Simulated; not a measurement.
# NdTe (Fm-3m): single point with r2SCAN

Aim: the single point of NdTe with r2SCAN.

Program: an electronic-structure code. These are calculated values, not measurements. Logs are shortened: lines on timing, memory, paths and dates and some standing lists are left out, and cuts for length are marked.

## 1. The cell of the first run

The structure is cubic, space group Fm-3m (No. 225). Conventional cell: a = 6.262 Å, b = 6.262 Å, c = 6.262 Å, α = 90.00°, β = 90.00°, γ = 90.00°. Nd (site symmetry m-3m) is surrounded by 6 Te at 3.13 Å. Te (site symmetry m-3m) is surrounded by 6 Nd at 3.13 Å.

## 2. Single point, r2SCAN, collinear spin, antiferromagnetic start (another cell of the same crystal, with 4 atoms)

The input, input.yaml:

```yaml
crystal:
  lattice:
    - [3.131, 3.131, 6.262]
    - [3.131, -3.131, 0.0]
    - [3.131, 3.131, 0.0]
  atoms:
    - { symbol: Nd, position: [0.0, 0.0, 0.0], spin: 3.0 }
    - { symbol: Nd, position: [0.5, 0.5, 0.0], spin: -3.0 }
    - { symbol: Te, position: [0.5, 0.0, 0.5] }
    - { symbol: Te, position: [0.0, 0.5, 0.5] }
hamiltonian:
  xc: r2scan
  pseudopotentials: { kind: paw }
magnetization:
  spin_polarized: true
kpoints:
  mp_grid: { grid: [6, 6, 6] }
scf:
  occupations: { method: fermi_dirac, width: 0.05 }
output:
  forces: true
  stress: true
  eigenvalues: true
```

Potentials or basis: built-in PAW.

The run is started by

```sh
dft run input.yaml --threads 2 --pin off --max-ram 5632MiB --backend cpu --events-out ev --progress --plain --runs-dir out
```

What it wrote:

```text
Warning: where an SCF of this run starts from atoms to list the orders of its open shells, Nd (site 0, from 0) starts with 3.13 μB on its 4f shell, in the place of the 3.00 μB that the deck gives it: an open f shell starts with all that it can hold by Hund's first rule. To start from spheres of the given moment, type scf.initial_density.shell_occupations: []
Warning: where an SCF of this run starts from atoms to list the orders of its open shells, Nd (site 1, from 0) starts with -3.13 μB on its 4f shell, in the place of the -3.00 μB that the deck gives it: an open f shell starts with all that it can hold by Hund's first rule. To start from spheres of the given moment, type scf.initial_density.shell_occupations: []
Warning: RAYON_NUM_THREADS=2 ignored (pool sized by the plan → 2); use --threads N
band count auto-derived: 46 (N_el = 60.0; filled up to band 30; 40 by the electrons, moments and atoms)
Engine: dft, x86_64-unknown-linux-gnu
Pseudopotentials: kind: paw
Pseudopotential: Nd, paw, valence charge 14, recommended cutoff 500 eV (meta_gga), Nd.paw
Pseudopotential: Te, paw, valence charge 16, recommended cutoff 500 eV (meta_gga), Te.paw
Functional definition: r2SCAN
  parameter k0 = 0.174
  parameter k1 = 0.065
  parameter a1 = 4.9479
  exchange = r2scan_x(k0 = k0, k1 = k1, a1 = a1)
  correlation = r2scan_c
Crystal: 4 atoms, lattice volume = 122.775 Å³
Basis set: ecut = 500 eV, 3059 PW (Γ), exchange–correlation on 240×144×144 points (64 copies of the dense FFT grid, shifted against one another)
Bands: 46, of which v1, the nominal top of the filled ones, is band 30 counted from 1 (29 counted from 0)
Symmetry: 16 space group operations
Space group: P4/mmm (ITA 123), of the structure as read, at distance tolerance 5.0e-5 Å
Magnetic group: BNS 123.350 (UNI 1010), of the structure as read, at distance tolerance 5.0e-5 Å
k-points: 40 of 216
Non-local potential: Nd, projectors of the file, l = 0: 3, l = 1: 2, l = 2: 2, l = 3: 3
Non-local potential: Te, projectors of the file, l = 0: 2, l = 1: 2, l = 2: 2, l = 3: 2
PAW form: soft (Blöchl's): semilocal exchange-correlation on the pseudo side does not see the compensation charge
PAW frozen core: Nd, regenerated for the run's functional (the file was generated under x = pbe(κ = 0.804, μ = 0.2195149727645171), c = pbe(β = 0.06672455060314922))
PAW frozen core: Te, regenerated for the run's functional (the file was generated under x = pbe(κ = 0.804, μ = 0.2195149727645171), c = pbe(β = 0.06672455060314922))
PAW one-centre angular grid: Nd, 2702 points (default); XC on 224 Gauss nodes
PAW one-centre angular grid: Te, 590 points (default); XC on 160 Gauss nodes
Initial density: superposition of atomic densities (chi_scale 0.1, normalization cell, long waves kept (reshape's long-wave potential 0.00 eV rms))
Starting moments: Σ|m| = 6 μB on 2 of 4 sites
Starting magnetic order: antiferromagnet; a translation exchanges its spin sublattices: spin-degenerate at every k-point
Initial wavefunctions: pseudopotential atomic-orbital guess
Functional: x = r2scan, c = r2scan; τ floored in thin density (d = 2e-4 eV/Å³)
SCF iter   1: F=—  HF=-28682.761426 eV  |F-HF|=—  |Δ(HF+E_count)|=         —  Δρ=5.41e-2 (↑5.41e-2 ↓5.41e-2)  dr2=5.90e0  dr2_τ=2.15e-2  dr2_m=2.63e0  M=0.000 μB ∫|m|=7.137 μB  β_m=0.30  ethr=3.10e-3  ⟨swp⟩=5.2  Hψ=6326  notcnv=0  defer=86
Mixer restart at iter 1: flushing history
preconditioner: auto → Kerker (q_TF=auto, 2.421 Å⁻¹)  [metal: Δε(μ)=0.004 eV  Ē_g=5.610 eV  σ=0.050 eV  W_gap=0.02  n_scr=28 (ndim 8)  ℏωp=16.4 eV  f_vac=0.000  D(μ)=42.66/eV (n_scr^D=1054)]
spin=Collinear: Kerker preconditioning applied to the charge; magnetization (m = ρ↑ − ρ↓) channel mixes plain (no charge-response kernel on spin).
SCF iter   2: F=—  HF=-28683.855043 eV  |F-HF|=—  |Δ(HF+E_count)|=         —  Δρ=3.97e-2 (↑3.97e-2 ↓3.97e-2)  dr2=3.02e0  dr2_τ=7.54e-2  dr2_m=1.36e0  M=0.000 μB ∫|m|=7.154 μB  β_m=0.30  ethr=3.10e-3  ⟨swp⟩=3.3  Hψ=3412  notcnv=0  defer=159
[... 57 lines left out ...]
iter 1 solved again at ethr=2.45e-11 eV; its pass at ethr=3.10e-3 eV (dr2=1.47e-8 eV) is discarded
SCF iter   1: F=-28687.676658 eV  HF=-28687.676658 eV  |F-HF|=1.43e-8  |Δ(HF+E_count)|=         —  Δρ=2.11e-6 (↑2.11e-6 ↓2.08e-6)  dr2=1.49e-8  dr2_τ=1.87e-11  dr2_m=2.49e-9  M=0.000 μB ∫|m|=7.480 μB  β_m=0.30  ethr=2.45e-11  ⟨swp⟩=3.7  Hψ=20807  notcnv=0  defer=13
preconditioner: auto → Kerker (q_TF=auto, 2.421 Å⁻¹)  [metal: Δε(μ)=0.022 eV  Ē_g=11.772 eV  σ=0.050 eV  W_gap=0.11  n_scr=28 (ndim 8)  ℏωp=20.1 eV  f_vac=0.000  D(μ)=6.81/eV (n_scr^D=58)]
spin=Collinear: Kerker preconditioning applied to the charge; magnetization (m = ρ↑ − ρ↓) channel mixes plain (no charge-response kernel on spin).
[... 49 lines left out ...]
the translation (0.5, 0.5, 0) carries every atom to within crystal.symmetry.tolerance of an atom of its element with the starting moment reversed, but both spin channels are solved: the run starts from a saved state that isn't shown to keep it, or this solve from the single point that its walk made first
iter 1 solved again at ethr=1.14e-10 eV; its pass at ethr=3.10e-3 eV (dr2=6.84e-8 eV) is discarded
SCF iter   1: F=-28687.728358 eV  HF=-28687.728358 eV  |F-HF|=1.90e-8  |Δ(HF+E_count)|=         —  Δρ=6.27e-6 (↑4.63e-6 ↓6.27e-6)  dr2=6.85e-8  dr2_τ=1.60e-9  dr2_m=2.15e-8  M=-0.001 μB ∫|m|=7.465 μB  β_m=1.20  ethr=1.14e-10  ⟨swp⟩=5.4  Hψ=42322  notcnv=0  defer=86
preconditioner: auto → Kerker (q_TF=auto, 2.421 Å⁻¹)  [metal: Δε(μ)=0.001 eV  Ē_g=11.775 eV  σ=0.050 eV  W_gap=0.00  n_scr=28 (ndim 8)  ℏωp=20.1 eV  f_vac=0.000  D(μ)=5.79/eV (n_scr^D=48)]
spin=Collinear: Kerker preconditioning applied to the charge; magnetization (m = ρ↑ − ρ↓) channel mixes plain (no charge-response kernel on spin).
SCF iter   2: F=-28687.728357 eV  HF=-28687.728358 eV  |F-HF|=1.13e-6  |Δ(HF+E_count)|=   6.95e-8  Δρ=2.12e-5 (↑1.97e-5 ↓2.12e-5)  dr2=1.19e-6  dr2_τ=1.65e-9  dr2_m=2.70e-7  M=-0.001 μB ∫|m|=7.465 μB  β_m=1.20  ethr=1.14e-10  ⟨swp⟩=11.0  Hψ=51015  notcnv=0  κ⁻¹=1.0e0(r=1)
SCF iter   3: F=-28687.728358 eV  HF=-28687.728358 eV  |F-HF|=4.62e-9  |Δ(HF+E_count)|=   2.06e-8  Δρ=2.36e-6 (↑1.57e-6 ↓2.36e-6)  dr2=9.12e-9  dr2_τ=9.99e-11  dr2_m=8.31e-10  M=-0.001 μB ∫|m|=7.465 μB  ethr=1.14e-10  ⟨swp⟩=2.1  Hψ=30517  notcnv=0
SCF 7 converged in 3 iterations: F = -28687.728358 eV  dr2 = 9.12e-9
the translation (0.5, 0.5, 0) carries every atom to within crystal.symmetry.tolerance of an atom of its element with the starting moment reversed, but both spin channels are solved: the run starts from a saved state that isn't shown to keep it, or this solve from the single point that its walk made first
iter 1 solved again at ethr=3.29e-12 eV; its pass at ethr=1.67e-6 eV (dr2=1.97e-9 eV) is discarded
SCF iter   1: F=-28687.676658 eV  HF=-28687.676658 eV  |F-HF|=1.15e-9  |Δ(HF+E_count)|=         —  Δρ=5.94e-7 (↑5.90e-7 ↓5.94e-7)  dr2=1.26e-9  dr2_τ=1.31e-12  dr2_m=2.04e-10  M=0.000 μB ∫|m|=7.480 μB  ethr=3.29e-12  ⟨swp⟩=1.2  Hψ=83990  notcnv=0
spin=Collinear: Kerker preconditioning applied to the charge; magnetization (m = ρ↑ − ρ↓) channel mixes plain (no charge-response kernel on spin).
SCF iter   2: F=-28687.680565 eV  HF=-28687.690321 eV  |F-HF|=9.76e-3  |Δ(HF+E_count)|=   1.37e-2  Δρ=2.26e-3 (↑2.26e-3 ↓7.03e-4)  dr2=9.39e-3  dr2_τ=2.05e-5  dr2_m=1.46e-3  M=0.026 μB ∫|m|=7.492 μB  ethr=1.67e-6  ⟨swp⟩=1.1  Hψ=32164  notcnv=0
SCF iter   3: F=-28687.696982 eV  HF=-28687.698428 eV  |F-HF|=1.45e-3  |Δ(HF+E_count)|=   8.11e-3  Δρ=8.76e-4 (↑8.76e-4 ↓7.09e-4)  dr2=1.67e-3  dr2_τ=3.30e-6  dr2_m=3.61e-4  M=-0.025 μB ∫|m|=7.460 μB  ethr=1.67e-6  ⟨swp⟩=1.4  Hψ=24936  notcnv=0
SCF iter   4: F=-28687.702950 eV  HF=-28687.704113 eV  |F-HF|=1.16e-3  |Δ(HF+E_count)|=   5.69e-3  Δρ=7.07e-4 (↑5.88e-4 ↓7.07e-4)  dr2=1.40e-3  dr2_τ=3.64e-6  dr2_m=2.62e-4  M=-0.014 μB ∫|m|=7.455 μB  ethr=1.67e-6  ⟨swp⟩=1.8  Hψ=24776  notcnv=0
WARN: an SCF from ferromagnetic starting moments (-3.38, -3.38, 0.00, 0.00 Bohr magnetons, atom by atom) was not made, by what the run has read of turns of its moments that order reads lower: the deck asks for what bars it, or types moments that do (magnetization.spin_polarized, in the input reference, names some of the keys), or the run goes by scf.lower_state_search: light, the default, which as a rule tries one only behind a close that has lost an order of both signs, or on which an open d or half-filled 4f shell of a PAW file has lost a moment that was set nearer to Hund's than to what is left; or, under a Hubbard U, one that names an f shell that the input leaves bare beside given moments, or a larger moment for a shell of low spin that is given one. standard, with a start from the atoms, tries one behind each close (in a relaxation, ahead of its steps or at their end). To set out from that order, type those moments (crystal.atoms[].spin; where shells were raised to Hund's moment, beside crystal.symmetry.detect: false) under scf.lower_state_search: light. The bands of the close that named these starting moments, or of the one ahead of a search that led to it (under cold or Methfessel-Paxton smearing those of the Gaussian ahead of it) read a cost of -29.22 meV for the turn to them, carried on from a small turn
SCF converged after 3 iterations
Stability not told: the SCF's own minimisation came to no verdict on its close; the lowest value that the minimisation read is 1.9e-3 (residual 1.3e-2): no lower mode is shown, and none is ruled out
Magnetization: -0.0007 μB (29.9996 up, 30.0004 down)
Absolute magnetization: 7.4623 μB (∫|ρ↑−ρ↓|, with the PAW one-centre terms)
Spin contamination: 3.5745 ħ² per cell (⟨S²⟩ above its minimum at these occupations)
Per-site moments (μB) at R_I (Å): [(3.536413500782817, 1.2915375), (-3.536525807770164, 1.2915375), (0.016079998389516487, 1.2915375), (-0.016186361396739537, 1.2915375)]
Free energy (F): -28687.728358 eV
Harris-Foulkes:  -28687.728358 eV  (|F-HF|=4.62e-9)
Internal energy: -28687.681943 eV  (E = F + TS)
E sigma→0 (E₀):  -28687.705150 eV
Entropy (-TS):   -0.046415 eV (-11.604 meV/atom)
Fermi energy:    12.567459 eV
--- Per-component energies (eV) ---
  E_band       = -488.565197
  E_kinetic    = 1070.026231
  E_local      = -3847.484134  (includes V_loc(G=0)·N_el)
  E_nonlocal   = -493.448831
  E_hartree    = 2170.733070
  E_xc         = -660.833354
  E_vxc        = -756.402452  (∫ρ·V_xc dr)
  E_paw        = -21039.451433  (= ΣΔE_a)
  E_vpaw       = -843.397909  (= ΣTr[D̂ρ^β])
  E_aug_tail   = -0.000080  (compensation charges beyond the density's cutoff)
  E_vtau       = 40.677887  (kinetic-family band-sum trace: ∫τ·v_τ [+ j·A + Jᵃ·Aᵃ] dr)
  E_ewald      = -5888.075261
  E_core_change = 0.851849  (= ΣΔE_core)
  E_smearing   = -0.046415  (= −TS)
  E_closure    = 0.000000  (closes the sum)
  Σ components = -28687.728358   (vs F -28687.728358, Δ=0.00e0)
--- Forces (eV/Å), atoms counted from 1 ---
  atom   1  Nd     0.00000000     0.00000000     0.00000000
  atom   2  Nd     0.00000000     0.00000000     0.00000000
  atom   3  Te     0.00000000     0.00000000     0.00000000
  atom   4  Te     0.00000000     0.00000000     0.00000000
  max |Σ_I F_I| component: 0.00e0 eV/Å
--- Stress (GPa, compression-positive) ---
        6.962396      -0.003551      -0.005461
       -0.003356       6.689291       0.000229
       -0.005105      -0.000009       6.920097
  P = ⅓ Tr σ = 6.8573 GPa (68.573 kbar)
--- Band table (eV; the first three rows and the last of 224) ---
  k-point 0 ↑: bands = ["-26.0396", "-25.6875", "-25.6864", "-25.6822", "-25.6639", "-25.6619", "-25.6603", "-25.6593", "-25.6576", "-25.6567", "-25.6556", "-24.2115", "-7.0158", "-6.9491", "-6.9443", "-5.7145", "-5.6354", "-5.6334", "-0.4341", "0.0934", "8.5032", "9.6425", "9.7081", "10.2058", "10.2285", "10.3054", "11.3325", "11.9118", "11.9985", "12.2800", "12.8897", "13.1701", "13.1729", "13.2298", "13.8930", "13.9354", "14.6088", "14.6852", "14.8528", "15.1626", "15.1833", "15.6503", "15.7983", "16.0137", "16.1998", "16.5429"]
  k-point 1 ↑: bands = ["-26.0314", "-25.6877", "-25.6866", "-25.6825", "-25.6690", "-25.6618", "-25.6602", "-25.6591", "-25.6577", "-25.6568", "-25.6554", "-24.2121", "-7.0189", "-7.0046", "-6.9323", "-5.7307", "-5.7079", "-5.6227", "-0.1315", "0.2802", "8.2520", "8.9929", "9.1674", "9.3349", "9.6734", "9.6916", "11.8579", "11.9278", "12.0299", "12.1820", "12.6547", "13.4865", "13.6104", "13.6275", "14.5352", "14.6327", "14.7088", "15.0491", "15.1308", "15.6022", "15.6964", "15.8471", "16.2900", "16.3156", "16.4770", "16.5895"]
  k-point 2 ↑: bands = ["-26.0141", "-25.6881", "-25.6869", "-25.6829", "-25.6803", "-25.6617", "-25.6599", "-25.6588", "-25.6580", "-25.6570", "-25.6550", "-24.2130", "-7.1288", "-7.0317", "-6.9090", "-5.8339", "-5.7314", "-5.5960", "0.5086", "0.6656", "7.3542", "7.6162", "8.6185", "8.7887", "8.9149", "8.9256", "11.8653", "11.8983", "11.9535", "12.5072", "13.5500", "14.0309", "14.4032", "14.6301", "14.6716", "14.7255", "14.9389", "15.5168", "15.7122", "15.7282", "15.9064", "15.9960", "16.1595", "16.5680", "16.6912", "16.7684"]
  k-point 111 ↓: bands = ["-26.0549", "-25.7021", "-25.6858", "-25.6848", "-25.6621", "-25.6599", "-25.6591", "-25.6577", "-25.6563", "-25.6536", "-25.6265", "-24.1892", "-7.0789", "-7.0742", "-6.9772", "-5.7833", "-5.7811", "-5.6979", "0.0812", "0.1061", "8.4958", "8.4993", "9.6048", "9.6776", "9.7039", "9.7558", "11.3612", "11.3649", "11.9286", "11.9956", "12.0765", "12.6133", "14.5300", "14.6913", "14.7240", "14.8971", "15.2120", "15.6330", "15.8101", "15.8326", "15.8788", "16.2753", "16.3574", "16.4170", "16.6320", "16.7540"]
```

It took 21 min on 2 threads of AMD EPYC 9R45 (Zen 5), shared host; peak memory 3.7 GiB.

What came out:

- Free energy: -28687.7284 eV
- Pressure: 6.9 GPa
- Band gap on the k mesh: none (metal or under the smearing width)
- Net moment: 0.00 μB per cell
- Absolute moment: 7.46 μB per cell
- Site moments: Nd +3.54, -3.54; Te +0.02, -0.02 μB

Stress tensor (GPa, compression positive):
```
 6.96  0.00 -0.01
 0.00  6.69  0.00
-0.01  0.00  6.92
```

Levels at points of the mesh, in eV from the Fermi level:
Spin up:
```csv
k point,band 26,band 27,band 28,band 29,band 30,band 31,band 32,band 33,band 34,band 35
"(0.00, 0.00, 0.00)",-2.26,-1.23,-0.66,-0.57,-0.29,0.32,0.60,0.61,0.66,1.33
"(0.00, 0.00, -0.50)",-3.90,-0.70,-0.67,-0.63,-0.07,1.56,1.85,1.90,2.56,2.76
"(0.00, -0.50, 0.00)",-3.51,-0.75,-0.70,-0.66,-0.08,1.68,1.75,1.83,1.93,2.10
"(0.00, -0.50, -0.50)",-3.71,-0.72,-0.66,-0.62,-0.05,1.23,1.29,1.37,1.66,1.97
"(-0.50, 0.00, 0.00)",-2.72,-0.77,-0.75,-0.66,-0.44,-0.14,0.16,1.58,1.88,1.95
"(-0.50, 0.00, -0.50)",-3.51,-0.71,-0.63,-0.62,-0.09,1.61,1.69,1.77,1.85,1.95
"(-0.50, -0.50, 0.00)",-3.90,-0.73,-0.71,-0.68,-0.08,1.84,1.92,2.03,2.42,2.48
"(-0.50, -0.50, -0.50)",-2.81,-1.21,-1.20,-0.64,-0.57,-0.49,0.04,1.96,2.13,2.16
```
Spin down:
| k point | band 27 | band 28 | band 29 | band 30 | band 31 | band 32 | band 33 | band 34 |
| --- | --- | --- | --- | --- | --- | --- | --- | --- |
| (0.00, 0.00, 0.00) | -1.24 | -0.66 | -0.56 | -0.30 | 0.32 | 0.60 | 0.60 | 0.66 |
| (0.00, 0.00, -0.50) | -0.73 | -0.71 | -0.68 | -0.08 | 1.84 | 1.91 | 2.03 | 2.43 |
| (0.00, -0.50, 0.00) | -0.71 | -0.63 | -0.62 | -0.09 | 1.61 | 1.69 | 1.77 | 1.85 |
| (0.00, -0.50, -0.50) | -0.72 | -0.66 | -0.62 | -0.06 | 1.23 | 1.29 | 1.37 | 1.67 |
| (-0.50, 0.00, 0.00) | -0.76 | -0.75 | -0.66 | -0.45 | -0.15 | 0.16 | 1.58 | 1.88 |
| (-0.50, 0.00, -0.50) | -0.75 | -0.70 | -0.66 | -0.08 | 1.68 | 1.75 | 1.83 | 1.93 |
| (-0.50, -0.50, 0.00) | -0.70 | -0.67 | -0.64 | -0.07 | 1.56 | 1.84 | 1.90 | 2.57 |
| (-0.50, -0.50, -0.50) | -1.21 | -1.20 | -0.64 | -0.57 | -0.49 | 0.05 | 1.96 | 2.12 |

Caveat: the magnetic or orbital state may not be the lowest; spin-orbit coupling is left out, which moves the levels of the heavy elements; without U or exact exchange the f levels are misplaced, which can close gaps and shift moments and volumes; the PAW data sets come from PBE, with cores solved anew for the run's functional, which leaves a small shift of forces and pressure. The state reached can hang on the start; a lower one may exist.
